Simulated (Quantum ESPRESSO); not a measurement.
# HgTe (Coloradoite) (F-43m) in Quantum ESPRESSO: reference runs, part 3 of 3

Quantum ESPRESSO 7.5. The steps go on from the part before.

**7. Single point, PBE, 33.22 Å³/atom**

pw.in reads:

```
&CONTROL
  calculation = 'scf'
  prefix = 'pwscf'
  outdir = './tmp'
  pseudo_dir = './pseudo'
  tprnfor = .true.
  tstress = .true.
  disk_io = 'nowf'
/
&SYSTEM
  ibrav = 0
  nat = 2
  ntyp = 2
  ecutwfc = 60
  ecutrho = 440
  nbnd = 20
  occupations = 'smearing'
  smearing = 'fd'
  degauss = 0.00367493
/
&ELECTRONS
  conv_thr = 4d-10
  electron_maxstep = 120
  mixing_beta = 0.5
/
ATOMIC_SPECIES
Hg   200.5920 Hg_ONCV_PBE-1.0.oncvpsp.upf
Te   127.6000 Te_pbe_v1.uspp.F.UPF
CELL_PARAMETERS angstrom
   0.0000000000    3.2145000000    3.2145000000
   3.2145000000    0.0000000000    3.2145000000
   3.2145000000    3.2145000000    0.0000000000
ATOMIC_POSITIONS crystal
Hg     0.0000000000    0.0000000000    0.0000000000
Te     0.7500000000    0.7500000000    0.7500000000
K_POINTS automatic
7 7 7 0 0 0
```

Potentials or basis: SSSP 1.3 efficiency PBE.

Launch:

```console
$ OMP_NUM_THREADS=1 pw.x -in pw.in > pw.out
```

pw.out:

```text
This program is part of the open-source Quantum ESPRESSO suite
     for quantum simulation of materials; please cite
[... 9 lines left out ...]
     --------------------
     sticks:   dense  smooth     PW     G-vecs:    dense   smooth      PW
     Sum        2233    1225    361                70049    27989    4477

     Using Slab Decomposition

     bravais-lattice index     =            0
     lattice parameter (alat)  =       8.5907  a.u.
     unit-cell volume          =     448.2981 (a.u.)^3
     number of atoms/cell      =            2
     number of atomic types    =            2
     number of electrons       =        26.00
     number of Kohn-Sham states=           20
     kinetic-energy cutoff     =      60.0000  Ry
     charge density cutoff     =     440.0000  Ry
     scf convergence threshold =      4.0E-10
     mixing beta               =       0.5000
     number of iterations used =            8  plain     mixing
     Exchange-correlation= SLA  PW   PBE  PBE
                           (   1   4   3   4   0   0   0)

     celldm(1)=   8.590675  celldm(2)=   0.000000  celldm(3)=   0.000000
     celldm(4)=   0.000000  celldm(5)=   0.000000  celldm(6)=   0.000000

     crystal axes: (cart. coord. in units of alat)
               a(1) = (   0.000000   0.707107   0.707107 )
               a(2) = (   0.707107   0.000000   0.707107 )
               a(3) = (   0.707107   0.707107   0.000000 )

     reciprocal axes: (cart. coord. in units 2 pi/alat)
               b(1) = ( -0.707107  0.707107  0.707107 )
               b(2) = (  0.707107 -0.707107  0.707107 )
               b(3) = (  0.707107  0.707107 -0.707107 )

     PseudoPot. # 1 for Hg read from file:
     Hg_ONCV_PBE-1.0.oncvpsp.upf
     Pseudo is Norm-conserving, Zval = 20.0
     Generated using ONCVPSP code by D. R. Hamann
     Using radial grid of 1262 points,  8 beta functions with:
                l(1) =   0
                l(2) =   0
                l(3) =   1
                l(4) =   1
                l(5) =   2
                l(6) =   2
                l(7) =   3
                l(8) =   3

     PseudoPot. # 2 for Te read from file:
     Te_pbe_v1.uspp.F.UPF
     Pseudo is Ultrasoft + core correction, Zval =  6.0
     Generated by new atomic code, or converted to UPF format
     Using radial grid of  891 points,  5 beta functions with:
                l(1) =   0
                l(2) =   0
                l(3) =   1
                l(4) =   1
                l(5) =   2
     Q(r) pseudized with  6 coefficients,  rinner =    1.800   1.800   1.800
                                                       1.800   1.800

     atomic species   valence    mass     pseudopotential
     Hg               20.00   200.59200     Hg( 1.00)
     Te                6.00   127.60000     Te( 1.00)

     24 Sym. Ops. (no inversion) found

   Cartesian axes

     site n.     atom                  positions (alat units)
         1        Hg     tau(   1) = (   0.0000000   0.0000000   0.0000000  )
         2        Te     tau(   2) = (   1.0606602   1.0606602   1.0606602  )

     number of k points=    20  Fermi-Dirac smearing, width (Ry)=  0.0037
                       cart. coord. in units 2pi/alat
        k(    1) = (   0.0000000   0.0000000   0.0000000), wk =   0.0058309
        k(    2) = (   0.1010153   0.1010153  -0.1010153), wk =   0.0466472
        k(    3) = (   0.2020305   0.2020305  -0.2020305), wk =   0.0466472
        k(    4) = (   0.3030458   0.3030458  -0.3030458), wk =   0.0466472
        k(    5) = (   0.2020305  -0.0000000   0.0000000), wk =   0.0349854
        k(    6) = (   0.3030458   0.1010153  -0.1010153), wk =   0.1399417
[... 12 lines left out ...]
        k(   19) = (  -0.1010153  -0.5050763   0.7071068), wk =   0.1399417
        k(   20) = (   0.0000000  -0.4040610   0.6060915), wk =   0.1399417

     Dense  grid:    70049 G-vectors     FFT dimensions: (  60,  60,  60)

     Smooth grid:    27989 G-vectors     FFT dimensions: (  45,  45,  45)

     Initial potential from superposition of free atoms

     starting charge      25.9997, renormalised to      26.0000
     Starting wfcs are   14 randomized atomic wfcs +    6 random wfcs

     Self-consistent Calculation

     iteration #  1     ecut=    60.00 Ry     beta= 0.50
     Davidson diagonalization with overlap
     ethr =  1.00E-02,  avg # of iterations =  7.1

     Threshold (ethr) on eigenvalues was too large:
     Diagonalizing with lowered threshold

     Davidson diagonalization with overlap
     ethr =  1.98E-04,  avg # of iterations =  5.0

     total energy              =    -336.64087104 Ry
     estimated scf accuracy    <       0.05070314 Ry
[... 50 lines left out ...]
     iteration #  9     ecut=    60.00 Ry     beta= 0.50
     Davidson diagonalization with overlap
     ethr =  4.63E-12,  avg # of iterations =  4.7

     End of self-consistent calculation

          k = 0.0000 0.0000 0.0000 (  3527 PWs)   bands (ev):

  -107.5481 -55.8808 -55.8808 -55.8808  -4.4942   0.1827   0.1827   0.1827
     0.7315   0.7315   6.9442   7.6104   7.6104   7.6104  11.7814  11.7814
    11.7814  14.2818  17.2589  17.2590

          k = 0.1010 0.1010-0.1010 (  3539 PWs)   bands (ev):
[... 85 lines left out ...]
  -107.5481 -55.8810 -55.8809 -55.8808  -3.6955   0.3770   0.5210   0.5562
     0.7958   1.2737   2.0556   4.9323   5.4115   9.6935  10.6363  15.1331
    15.7376  16.3420  17.9767  19.2880

          k = 0.4041 0.2020 0.0000 (  3507 PWs)   bands (ev):

  -107.5481 -55.8809 -55.8808 -55.8808  -3.9638   0.3176   0.3630   0.4909
     0.7433   0.7906   3.3341   5.4647   6.3126   9.8974  11.3599  12.7793
    14.1591  15.5249  18.0256  18.2918

          k =-0.2020-0.4041 0.6061 (  3522 PWs)   bands (ev):
[... 13 lines left out ...]
  -107.5481 -55.8810 -55.8809 -55.8808  -3.7108   0.4015   0.4571   0.6640
     0.7273   1.3185   2.0623   4.6659   5.3996  10.4437  12.0218  13.3023
    14.2062  16.4178  17.8136  19.6470

     the Fermi energy is     7.6510 ev

!    total energy              =    -336.65635345 Ry
     estimated scf accuracy    <          1.2E-10 Ry
     smearing contrib. (-TS)   =      -0.00005059 Ry
     internal energy E=F+TS    =    -336.65630286 Ry

     The total energy is F=E-TS. E is the sum of the following terms:
     one-electron contribution =    -231.48670516 Ry
     hartree contribution      =     117.17233051 Ry
     xc contribution           =     -41.96036492 Ry
     ewald contribution        =    -180.38156329 Ry

     convergence has been achieved in   9 iterations

     Forces acting on atoms (cartesian axes, Ry/au):

     atom    1 type  1   force =     0.00000000    0.00000000   -0.00000000
     atom    2 type  2   force =    -0.00000000   -0.00000000    0.00000000

     Total force =     0.000000     Total SCF correction =     0.000000

     Computing stress (Cartesian axis) and pressure

          total   stress  (Ry/bohr**3)                   (kbar)     P=       47.07
   0.00031997   0.00000000   0.00000000           47.07        0.00        0.00
   0.00000000   0.00031997   0.00000000            0.00       47.07        0.00
   0.00000000   0.00000000   0.00031997            0.00        0.00       47.07

=------------------------------------------------------------------------------=
   JOB DONE.
=------------------------------------------------------------------------------=
```

It took 36 s on 1 thread of Arm Neoverse V1, shared host; peak memory 0.26 GiB.

What came out:

```
Free energy            : -4580.4430 eV
Pressure               : 4.7 GPa
Band gap on the k mesh : none (metal or under the smearing width)
```

**8. Single point, PBE, 33.88 Å³/atom**

Edit pw.in of step 7 so:

```diff
@@ -29,5 +29,5 @@
 CELL_PARAMETERS angstrom
-   0.0000000000    3.2145000000    3.2145000000
-   3.2145000000    0.0000000000    3.2145000000
-   3.2145000000    3.2145000000    0.0000000000
+   0.0000000000    3.2357886999    3.2357886999
+   3.2357886999    0.0000000000    3.2357886999
+   3.2357886999    3.2357886999    0.0000000000
 ATOMIC_POSITIONS crystal
```

Launch:

```console
$ OMP_NUM_THREADS=1 pw.x -in pw.in > pw.out
```

Wall time 36 s (1 thread of Arm Neoverse V1, shared host); peak memory 0.26 GiB.

It converged, with:

| Quantity | Value |
| --- | --- |
| Free energy | -4580.4777 eV |
| Pressure | 3.6 GPa |
| Band gap on the k mesh | none (metal or under the smearing width) |

**9. Single point, PBE, 34.54 Å³/atom**

Edit pw.in of step 8 so:

```diff
@@ -29,5 +29,5 @@
 CELL_PARAMETERS angstrom
-   0.0000000000    3.2357886999    3.2357886999
-   3.2357886999    0.0000000000    3.2357886999
-   3.2357886999    3.2357886999    0.0000000000
+   0.0000000000    3.2568009036    3.2568009036
+   3.2568009036    0.0000000000    3.2568009036
+   3.2568009036    3.2568009036    0.0000000000
 ATOMIC_POSITIONS crystal
```

Potentials or basis: SSSP 1.3 efficiency PBE.

Launch:

```console
$ OMP_NUM_THREADS=1 pw.x -in pw.in > pw.out
```

Wall time 36 s (1 thread of Arm Neoverse V1, shared host); peak memory 0.26 GiB.

Results (log left out):

```
Free energy            : -4580.5039 eV
Pressure               : 2.6 GPa
Band gap on the k mesh : none (metal or under the smearing width)
```

**10. Single point, PBE, 35.21 Å³/atom**

Edit pw.in of step 9 so:

```diff
@@ -29,5 +29,5 @@
 CELL_PARAMETERS angstrom
-   0.0000000000    3.2568009036    3.2568009036
-   3.2568009036    0.0000000000    3.2568009036
-   3.2568009036    3.2568009036    0.0000000000
+   0.0000000000    3.2775454177    3.2775454177
+   3.2775454177    0.0000000000    3.2775454177
+   3.2775454177    3.2775454177    0.0000000000
 ATOMIC_POSITIONS crystal
```

Launch:

```console
$ OMP_NUM_THREADS=1 pw.x -in pw.in > pw.out
```

Run time: 37 s. Hardware: 1 thread of Arm Neoverse V1, shared host; peak memory 0.27 GiB.

It converged, with:

```yaml
Free_energy: -4580.5223 eV
Pressure: 1.8 GPa
Band_gap_on_the_k_mesh: none (metal or under the smearing width)
```

**11. Equation of state, PBE**

This step only gathers the single runs of the series.

What came out:

```
Equilibrium volume : 36.86 Å³/atom (rough: see the caveat)
Bulk modulus       : 35 GPa (rough)
```

Energy against volume, from the lowest point:
```
volume (Å³/atom)  energy (meV/atom)
          31.223             122.91
          31.887              89.33
          32.551              61.79
          33.215              39.64
          33.880              22.29
          34.544               9.22
          35.208               0.00
```

Caveat: the minimum lies near or beyond the end of the volumes run.

**12. The runs side by side**

```csv
task,cell,gap on the mesh (eV),pressure (GPa)
single point,as given,none,4.7
single point,"atoms moved at random, drawn with an rms of 0.05 Å",none,4.7
equation of state,as given,-,-
```

Alike in all rows: level PBE; potentials or basis SSSP 1.3 efficiency PBE; no spin polarisation; k mesh 7 × 7 × 7; cutoff (eV) 816; smearing fermi-dirac 0.05 eV.

Caveats: the minimum lies near or beyond the end of the volumes run (some runs).

Total energies depend on the potentials used, so only differences within one code and one set of settings carry meaning.
